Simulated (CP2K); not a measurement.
# MnRh (Pm-3m) in CP2K: reference runs, part 2 of 2

CP2K 2026.2.

### 3 Single point, PBEsol, collinear spin, ferromagnetic start (atoms moved at random, drawn with an rms of 0.05 Å)

Contents of mnrh_scf.inp:

```
&GLOBAL
  PROJECT mnrh_scf
  RUN_TYPE ENERGY_FORCE
  PRINT_LEVEL LOW
&END GLOBAL
&FORCE_EVAL
  METHOD QS
  STRESS_TENSOR ANALYTICAL
  &DFT
    BASIS_SET_FILE_NAME BASIS_MOLOPT_UZH
    BASIS_SET_FILE_NAME BASIS_MOLOPT_UCL
    POTENTIAL_FILE_NAME POTENTIAL_UZH
    UKS T
    MULTIPLICITY 7
    &MGRID
      CUTOFF 500
      REL_CUTOFF 60
      NGRIDS 5
    &END MGRID
    &QS
      METHOD GPW
      EPS_DEFAULT 1.0E-10
    &END QS
    &KPOINTS
      SCHEME MONKHORST-PACK 9 9 9
      GAMMA_CENTERED T
      SYMMETRY T
      SYMMETRY_BACKEND SPGLIB
    &END KPOINTS
    &SCF
      SCF_GUESS ATOMIC
      EPS_SCF 1.0E-6
      MAX_SCF 150
      ADDED_MOS 16 22
      CHOLESKY OFF
      EPS_EIGVAL 1.0E-7
      &DIAGONALIZATION ON
        ALGORITHM STANDARD
      &END DIAGONALIZATION
      &MIXING ON
        METHOD PULAY_MIXING
        ALPHA 0.4
        BETA 1.5
        NBUFFER 6
      &END MIXING
      &SMEAR ON
        METHOD FERMI_DIRAC
        ELECTRONIC_TEMPERATURE 580.23
      &END SMEAR
    &END SCF
    &XC
      &XC_FUNCTIONAL
        &PBE
          PARAMETRIZATION PBESOL
        &END PBE
      &END XC_FUNCTIONAL
    &END XC
    &PRINT
      &KPOINTS ON
      &END KPOINTS
      &MULLIKEN ON
      &END MULLIKEN
      &MO ON
        ENERGIES T
        OCCUPATION_NUMBERS T
        &EACH
          QS_SCF 0
        &END EACH
        ADD_LAST NUMERIC
      &END MO
      &LOWDIN ON
      &END LOWDIN
      &HIRSHFELD ON
        SHAPE_FUNCTION DENSITY
      &END HIRSHFELD
    &END PRINT
  &END DFT
  &SUBSYS
    &CELL
      A 3.0440000000 0.0000000000 0.0000000000
      B 0.0000000000 3.0440000000 0.0000000000
      C 0.0000000000 0.0000000000 3.0440000000
      PERIODIC XYZ
    &END CELL
    &COORD
      SCALED
      Rh  0.5172450000 0.4890640000 0.5112090000
      Mn  -0.0043810000 -0.0156150000 0.0104210000
    &END COORD
    &KIND Rh
      BASIS_SET TZVP-MOLOPT-PBE-GTH-q17
      POTENTIAL GTH-PBE-q17
      MAGNETIZATION 0.6
    &END KIND
    &KIND Mn
      BASIS_SET TZVP-MOLOPT-SR-GTH-q15
      POTENTIAL GTH-PBE-q15
      POTENTIAL_FILE_NAME GTH_POTENTIALS
      MAGNETIZATION 4.0
    &END KIND
    &PRINT
      &ATOMIC_COORDINATES ON
      &END ATOMIC_COORDINATES
      &CELL ON
      &END CELL
    &END PRINT
  &END SUBSYS
  &PRINT
    &FORCES ON
    &END FORCES
    &STRESS_TENSOR ON
    &END STRESS_TENSOR
  &END PRINT
&END FORCE_EVAL
```

Potentials or basis: POTENTIAL_UZH Rh GTH-PBE-q17; GTH_POTENTIALS Mn GTH-PBE-q15; TZVP-MOLOPT-PBE-GTH, TZVP-MOLOPT-SR-GTH basis.

Launch:

```bash
$ OMP_NUM_THREADS=1 cp2k.psmp -i mnrh_scf.inp -o mnrh_scf.out
```

mnrh_scf.out:

```text

 CP2K| version string:                                       CP2K version 2026.2
 CP2K| Input file name                                              mnrh_scf.inp

 GLOBAL| Force Environment number                                              1
 GLOBAL| Basis set file name                                    BASIS_MOLOPT_UZH
 GLOBAL| Potential file name                                       POTENTIAL_UZH
 GLOBAL| MM Potential file name                                     MM_POTENTIAL
 GLOBAL| Coordinate file name                                      __STD_INPUT__
 GLOBAL| Method name                                                        CP2K
 GLOBAL| Project name                                                   mnrh_scf
 GLOBAL| Run type                                                   ENERGY_FORCE
 GLOBAL| FFT library                                                       FFTW3
[... 8 lines left out ...]
 GLOBAL| CPU model name                                                  UNKNOWN

 CELL| Volume [angstrom^3]:                                            28.205509
 CELL| Vector a [angstrom]:       3.044     0.000     0.000   |a| =     3.044000
 CELL| Vector b [angstrom]:       0.000     3.044     0.000   |b| =     3.044000
 CELL| Vector c [angstrom]:       0.000     0.000     3.044   |c| =     3.044000
 CELL| Angle (b,c), alpha [degree]:                                    90.000000
 CELL| Angle (a,c), beta  [degree]:                                    90.000000
 CELL| Angle (a,b), gamma [degree]:                                    90.000000
 CELL| Numerically orthorhombic:                                             YES
 CELL| Periodicity                                                           XYZ

 CELL_REF| Volume [angstrom^3]:                                        28.205509
 CELL_REF| Vector a [angstrom     3.044     0.000     0.000   |a| =     3.044000
 CELL_REF| Vector b [angstrom     0.000     3.044     0.000   |b| =     3.044000
 CELL_REF| Vector c [angstrom     0.000     0.000     3.044   |c| =     3.044000
 CELL_REF| Angle (b,c), alpha [degree]:                                90.000000
 CELL_REF| Angle (a,c), beta  [degree]:                                90.000000
 CELL_REF| Angle (a,b), gamma [degree]:                                90.000000
 CELL_REF| Numerically orthorhombic:                                         YES
 CELL_REF| Periodicity                                                       XYZ

[... 9 lines left out ...]

  Total number of            - Atomic kinds:                                   2
                             - Atoms:                                          2
                             - Shell sets:                                     2
[... 163 lines left out ...]
 MO|      1              -2.553580             -69.486448               1.000000
 MO|      2              -2.359210             -64.197365               1.000000
 MO|      3              -1.300196             -35.380121               1.000000
 MO|      4              -1.300127             -35.378242               1.000000
 MO|      5              -1.300121             -35.378100               1.000000
 MO|      6              -1.184880             -32.242228               1.000000
[... 560 lines left out ...]
 MO|     34               1.941867              52.840896               0.000000
 MO|     35               1.984820              54.009689               0.000000
 MO| Sum:                                                              13.999276
 MO| E(Fermi):            0.518630 a.u.         14.112632 eV

 [... the levels of further k-points ...]

  Integrated spin density:                                          4.0860082710
  Integrated absolute spin density:                                 4.1399334709

 !-----------------------------------------------------------------------------!
                     Mulliken Population Analysis

 #  Atom  Element  Kind  Atomic population (alpha,beta) Net charge  Spin moment
       1     Rh       1         8.731384     8.497640    -0.229024     0.233743
       2     Mn       2         9.311620     5.459355     0.229024     3.852265
 # Total charge and spin       18.043004    13.956996    -0.000000     4.086008

 !-----------------------------------------------------------------------------!

 !-----------------------------------------------------------------------------!
                           Hirshfeld Charges

  #Atom  Element  Kind  Ref Charge     Population       Spin moment  Net charge
      1       Rh     1      17.000    8.749   8.181            0.568      0.070
      2       Mn     2      15.000    9.294   5.776            3.518     -0.070

  Total Charge                                                           -0.000
 !-----------------------------------------------------------------------------!

 LOWDIN POPULATION ANALYSIS

 #  Atom  Element  Kind  Atomic population (alpha,beta) Net charge  Spin moment
       1     Rh       1         8.832665     8.304547    -0.137212     0.528118
       2     Mn       2         9.210339     5.652449     0.137212     3.557890
 # Total charge and spin       18.043004    13.956996    -0.000000     4.086008

 ENERGY| Total FORCE_EVAL ( QS ) energy [hartree]           -213.416095486095656

 FORCES| Atomic forces [hartree/bohr]
 FORCES|   Atom     x               y               z               |f|
 FORCES|      1 -7.59049487E-03 -1.66147798E-03 -2.80233949E-04   7.77525900E-03
 FORCES|      2  6.78293041E-03  2.44216197E-03  4.31449346E-04   7.22208063E-03
 FORCES| Sum    -8.07564459E-04  7.80683991E-04  1.51215397E-04
 FORCES| Total atomic force                                       1.13335517E-03

 STRESS| Analytical stress tensor [bar]
 STRESS|                        x                   y                   z
 STRESS|      x       -8.59114707982E+04   7.99807359890E+02   1.35103907192E+02
 STRESS|      y        7.99807359890E+02  -8.32078699319E+04   2.78359233139E+01
 STRESS|      z        1.35103907192E+02   2.78359233139E+01  -8.30334721979E+04
 STRESS| 1/3 Trace                                            -8.40509376426E+04
 STRESS| Determinant                                          -5.93510939633E+14

 STRESS| Eigenvectors and eigenvalues of the analytical stress tensor [bar]
 STRESS|                        1                   2                   3
 STRESS| Eigenvalues  -8.61352335794E+04  -8.30743176282E+04  -8.29432617203E+04
 STRESS|      x           0.963981656199     -0.124619051169      0.234966930858
 STRESS|      y          -0.262999965718     -0.578257931359      0.772300966497
 STRESS|      z          -0.039628077714      0.806280259529      0.590204844567
```

Hardware: 1 thread of Arm Neoverse V1, shared host.

What came out:

```yaml
Free_energy: -5807.3473 eV
Pressure: -8.4 GPa
Largest_force: 0.400 eV/Å
Net_moment: 4.09 μB per cell
Absolute_moment: 4.14 μB per cell
Site_moments: Rh +0.23; Mn +3.85 μB
Mulliken_charges: Rh -0.23; Mn +0.23 e
Hirshfeld_charges: Rh +0.07; Mn -0.07 e
```

Forces on the atoms (eV/Å):
```
Rh  -0.390 -0.085 -0.014
Mn   0.349  0.126  0.022
```

Stress tensor (GPa, compression positive):
```
-8.59  0.08  0.01
 0.08 -8.32  0.00
 0.01  0.00 -8.30
```

Caveat: Mulliken charges move with the basis; the potentials were made for another functional, which shifts forces and pressure; the basis of atomic orbitals isn't converged, which shifts pressures, moduli and gaps.
